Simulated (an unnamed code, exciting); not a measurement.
This is a calculation of AlIr for the unnamed code. Atoms were shifted at random by some hundredths of an Å from the given cell, which wasn't relaxed again for these runs. The cell comes from a database or a generator and needn't be the stable form of this composition.

Contents of input.yaml:

```yaml
crystal:
  lattice:
    - [2.99455485, 0.0, 0.0]
    - [0.0, 2.99455485, 0.0]
    - [0.0, 0.0, 2.99455485]
  atoms:
    - { symbol: Ir, position: [0.513149, 0.503539, 0.486059] }
    - { symbol: Al, position: [0.013663, -0.000396, 0.000451] }
kpoints:
  mp_grid: { grid: [9, 9, 9] }
scf:
  occupations: { method: fermi_dirac, width: 0.05 }
hamiltonian:
  xc: pbesol
  pseudopotentials: { kind: all_electron, lapw: { basis_error: 0.001 } }
output:
  forces: true
  stress: true
  eigenvalues: true
  populations: true
```

Potentials or basis: all-electron LAPW, scalar-relativistic.

Run with:

```sh
$ dft run input.yaml --threads 1 --pin off --max-ram 3072MiB --backend cpu --events-out ev --progress --plain --runs-dir out
```

Q: What does the same run look like in exciting sodium? Potentials or basis there: all-electron LAPW+lo, shipped species files, valence relativity iora*.

A: As run (cutoffs and basis follow the program's own potentials, and thresholds, step limits or extra output files can differ):

The input input.xml:

```xml
<input>
  <title>AlIr</title>
  <structure speciespath="./" tshift="false">
    <crystal scale="1">
      <basevect>5.658888531670 0.000000000000 0.000000000000</basevect>
      <basevect>0.000000000000 5.658888531670 0.000000000000</basevect>
      <basevect>0.000000000000 0.000000000000 5.658888531670</basevect>
    </crystal>
    <species speciesfile="Ir.xml" rmt="2.3">
      <atom coord="0.513149000000 0.503539000000 0.486059000000"/>
    </species>
    <species speciesfile="Al.xml" rmt="2">
      <atom coord="0.013663000000 -0.000396000000 0.000451000000"/>
    </species>
  </structure>
  <groundstate do="fromscratch" ngridk="9 9 9" rgkmax="7.8" gmaxvr="14" lmaxapw="10" lmaxmat="10" lmaxvr="8" xctype="GGA_PBE_SOL" stype="Fermi Dirac" swidth="0.00183747" nempty="14" ValenceRelativity="iora*" epsengy="1e-05" epspot="1e-05" maxscl="60" tforce="true" outputlevel="normal"/>
</input>
```

Potentials or basis: all-electron LAPW+lo, shipped species files, valence relativity iora*.

The run is started by

```bash
$ OMP_NUM_THREADS=1 exciting_smp
```

Both were run:

|  | unnamed code | exciting |
| --- | --- | --- |
| Largest force | 0.322 eV/Å | 0.328 eV/Å |

Where the unnamed code's input types no cutoff or centring, it takes its own default and a Γ-centred mesh.

Wall-clock times with 2 atoms in the input: PBEsol single point in the unnamed code, 2.1 min on one thread of Arm Neoverse V2. Each time covers all that its run computed. The hosts were shared with other jobs. The unnamed code was a development build.
